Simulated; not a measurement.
**Convergence of Ta2Si with the plane-wave cutoff**

Computed with DFT PBE, scalar-relativistic, plane waves, PAW.

```cif
data_structure
_symmetry_space_group_name_H-M 'P 1'
_symmetry_Int_Tables_number 1
_cell_length_a 5.0542
_cell_length_b 4.9962
_cell_length_c 5.0416
_cell_angle_alpha 103.360
_cell_angle_beta 105.830
_cell_angle_gamma 120.211
_cell_volume 94.89
loop_
_atom_site_label
_atom_site_type_symbol
_atom_site_fract_x
_atom_site_fract_y
_atom_site_fract_z
_atom_site_occupancy
Ta1 Ta 0.65506 0.80065 0.51601 1
Ta2 Ta 0.82878 0.35081 0.16099 1
Ta3 Ta 0.38031 0.16845 0.51098 1
Ta4 Ta 0.17597 0.69160 0.84120 1
Si1 Si 0.26973 0.26048 0.98905 1
Si2 Si 0.77220 0.78476 0.99776 1
```

```
Γ-centred k-mesh               : 8×8×8
occupation rule                : Gaussian smearing, 0.1 eV
spin treatment                 : unpolarised
valence charge of the PAW sets : Ta 13, Si 4
```

The atoms stay fixed while the plane-wave cutoff is varied. ΔE is the energy extrapolated to zero smearing, less that of the reference run (600 eV). The cell was strained and its atoms displaced at random, so that forces don't vanish. Spin–orbit coupling is left out. Pressure is positive in compression and holds a correction for the finite cutoff (Pulay stress).

Times are rough; the reference took 2 min on 1 thread of Intel(R) Xeon(R) Processor @ 2.70GHz (shared host), peak memory 1.2 GiB.

```
cutoff (eV)  ΔE (meV/atom) P (GPa) largest change of a force component (eV/Å) plane waves at Γ  wall time (s)
        200            899    11.67                                       0.182               595             28
        250            107    10.99                                       0.039               853             33
        300           17.3    11.04                                       0.007              1127             46
        350              ?        ?                                           ?                 ?              ?
        420              ?        ?                                           ?                 ?              ?
        600           0.00    10.83                                       0.000              3153            120
```

Fill in the withheld rows.

The withheld rows:

```tsv
cutoff (eV)	ΔE (meV/atom)	P (GPa)	largest change of a force component (eV/Å)	plane waves at Γ	wall time (s)
350	5.23	10.88	0.002	1427	56
420	0.67	10.83	0.000	1881	62
```